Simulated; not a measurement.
This session for a comparison of functionals at one structure of GaAs, space group Imm2 with the program, Python API holds a mistake.

Interactive session:
```pycon
>>> import warnings
>>> import dft as az
>>> from ase import Atoms
>>> from tabulate import tabulate
>>> warnings.simplefilter("ignore", az.DeckWarning)
>>> atoms = Atoms(
...     ["Ga", "As"],
...     scaled_positions=[
...         [0.602063, 0.102063, 0.5],
...         [0.952416, 0.952416, 0.0],
...     ],
...     cell=[
...         [-2.47805, 2.631704, 1.484833],
...         [2.47805, -2.631704, 1.484833],
...         [2.47805, 2.631704, -1.484833],
...     ],
...     pbc=True,
... )
>>> system = az.Crystal.from_ase(atoms)
>>> calc = (
...     system.calculation()
...     .kpoints(8, 8, 8)
...     .basis(510)
...     .occupations(az.OccupationsMethod.FIXED)
...     .forces()
...     .stress()
... )
>>> rows = []
>>> for value in ["rpbe", "pbe", "lda", "r2scan", "blyp"]:
...     r = calc.functional(value).run(threads=1, pin="off").report
...     rows.append((value, r["free_energy_ev"] / len(r["lattice"]["sites"]), r["n_iterations"], sum(r["stress_gpa"][i][i] for i in range(3)) / 3, max(abs(f) for row in r["forces_ev_ang"] for f in row), r["n_kpoints"]))
...
RunWarning: iter 1: σ=0 fill of 14 bands saw a band overlap (occupied 12.7572 eV > unoccupied 8.3754 eV) — on an unconverged iterate often a transient of an unconverged empty band; one that stands at [...]
RunWarning: the bands overlap at the fill by count (14 filled at each k-point of a channel): the highest filled level, 12.781909 eV at k-index 70, stands 4.4324 eV over the lowest empty one, 8.349486 [...]
>>> print(tabulate(rows, headers=["functional", "F/atom (eV)", "iterations", "P (GPa)", "max component (eV/A)", "k-points"], floatfmt=".4f", tablefmt="simple"))
functional      F/atom (eV)    iterations    P (GPa)    max component (eV/A)    k-points
------------  -------------  ------------  ---------  ----------------------  ----------
rpbe             -4324.9036             6     6.0772                  0.1123          95
pbe              -4319.2073             6     4.2305                  0.1184          95
lda              -4239.9504             6    -1.2672                  0.1373          95
r2scan           -4326.9939             7     2.0108                  0.1670          95
blyp             -4329.3206             7    10.1700                  0.1319          95
```

The session ran to its end, but the result can't be trusted. Why?

The fault: fixed occupations, though the bands overlap at this level of theory. Mended:

```diff
--- before
+++ after
@@
     .basis(510)
-    .occupations(az.OccupationsMethod.FIXED)
+    .occupations("fermi_dirac", width=0.1)
     .forces()
```

Typed at the interpreter:
```pycon
[earlier lines as before]
>>> calc = (
...     system.calculation()
...     .kpoints(8, 8, 8)
...     .basis(510)
...     .occupations("fermi_dirac", width=0.1)
...     .forces()
...     .stress()
... )
>>> rows = []
>>> for value in ["rpbe", "pbe", "lda", "r2scan", "blyp"]:
...     r = calc.functional(value).run(threads=1, pin="off").report
...     rows.append((value, r["free_energy_ev"] / len(r["lattice"]["sites"]), r["n_iterations"], sum(r["stress_gpa"][i][i] for i in range(3)) / 3, max(abs(f) for row in r["forces_ev_ang"] for f in row), r["n_kpoints"]))
...
>>> print(tabulate(rows, headers=["functional", "F/atom (eV)", "iterations", "P (GPa)", "max component (eV/A)", "k-points"], floatfmt=".4f", tablefmt="simple"))
functional      F/atom (eV)    iterations    P (GPa)    max component (eV/A)    k-points
------------  -------------  ------------  ---------  ----------------------  ----------
rpbe             -4325.2940             7     1.5961                  0.0043          95
pbe              -4319.5965             6    -0.2370                  0.0081          95
lda              -4240.3361             7    -5.7002                  0.0225          95
r2scan           -4327.4051             7    -2.6629                  0.0430          95
blyp             -4329.7002             8     5.6970                  0.0115          95
```

Caveats:
- BLYP can be off by several per cent in the lattices of metals, and by several GPa in the pressure at a fixed cell.
- The mesh is modest for a metal, so energies can be off by several to tens of meV an atom and pressures by half a GPa or more; differences at equal mesh fare better.
- Pressure is positive in compression.
- This cell is a computed structure, which may not be the phase found in nature.
- Total energies of different functionals can't be compared; pressures, moments and gaps at this one structure can.
- Run time: 50 s on 1 thread of Arm Neoverse V1, on a shared host, peak memory 0.59 GiB.
